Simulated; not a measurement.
Structure: Sr3V2O8 (R-3m) from a database of computed structures, at its r2SCAN minimum. The symmetry is R-3m (No. 166, trigonal); a = 5.609 Å, c = 20.119 Å in the conventional setting, 14.06 Å³ an atom. Sr has 10 O at 2.41–2.87 Å; Sr has 6 O at 2.61 Å; V has 4 O at 1.69–1.71 Å; O has 1 V at 1.71 Å and 4 Sr at 2.60–2.87 Å; O has 1 V at 1.69 Å and 1 Sr at 2.41 Å.

```cif
data_structure
_symmetry_space_group_name_H-M 'R-3m:H'
_symmetry_Int_Tables_number 166
_cell_length_a 5.6089
_cell_length_b 5.6089
_cell_length_c 20.1191
_cell_angle_alpha 90.000
_cell_angle_beta 90.000
_cell_angle_gamma 120.000
_cell_volume 548.15
loop_
_atom_site_label
_atom_site_type_symbol
_atom_site_symmetry_multiplicity
_atom_site_Wyckoff_symbol
_atom_site_fract_x
_atom_site_fract_y
_atom_site_fract_z
_atom_site_occupancy
Sr1 Sr 6 c 0.66667 0.33333 0.13137 1
Sr2 Sr 3 a 0.00000 0.00000 0.00000 1
V1 V 6 c 0.33333 0.66667 0.26061 1
O1 O 18 h 0.49924 0.50076 0.23189 1
O2 O 6 c 0.00000 0.00000 0.32194 1
```

4 runs of the program on this cell differ in the functional (and in the settings that go with it). Levels are in eV from each run's valence top; v1 is the last filled band, c1 the first empty one.

Run A, mean stress +3.5 GPa (compression positive):
```tsv
point	v2	v1	c1	c2
Γ	-0.28	-0.02	3.99	3.99
T	0.00	0.00	3.94	3.94
H₂	-0.26	-0.24	3.96	4.00
```

Run B, mean stress 0.0 GPa (compression positive):
```tsv
point	v2	v1	c1	c2
Γ	-0.28	-0.01	4.38	4.38
T	0.00	0.00	4.32	4.32
H₂	-0.25	-0.24	4.34	4.39
```

Run C, mean stress -1.4 GPa (compression positive):
```tsv
point	v2	v1	c1	c2
Γ	-0.28	0.00	5.59	5.59
T	-0.02	-0.01	5.53	5.53
H₂	-0.29	-0.28	5.56	5.61
```

Run D, mean stress -1.5 GPa (compression positive):
```tsv
point	v2	v1	c1	c2
Γ	-0.28	0.00	6.36	6.36
T	-0.03	-0.01	6.31	6.31
H₂	-0.30	-0.29	6.34	6.39
```

Question: Match the runs to PBE, r2SCAN, HSE06, PBE0.

Answer: A is PBE, B is r2SCAN, C is HSE06, D is PBE0. In order of the gap: PBE 3.70, r2SCAN 4.10, HSE06 5.29, PBE0 6.06 eV. The stress vanishes for r2SCAN, which relaxed the cell.

Calculated for a static, non-magnetic cell.

The program warns that its thresholds are loose for a hybrid's stress.

Wall time of the runs with 13 atoms in the input: r2SCAN single point, 18 s; PBE band structure, 29 s; r2SCAN relaxation, 70 s; PBE relaxation, 80 s; HSE06 single point, 1.8 min; PBE0 single point, 2.1 min. They ran on one NVIDIA H100 GPU, with 2 threads of AMD EPYC 7R13 (Zen 3). This isn't a like-for-like benchmark. The hosts were shared, so the times are rough. The program was a development build.
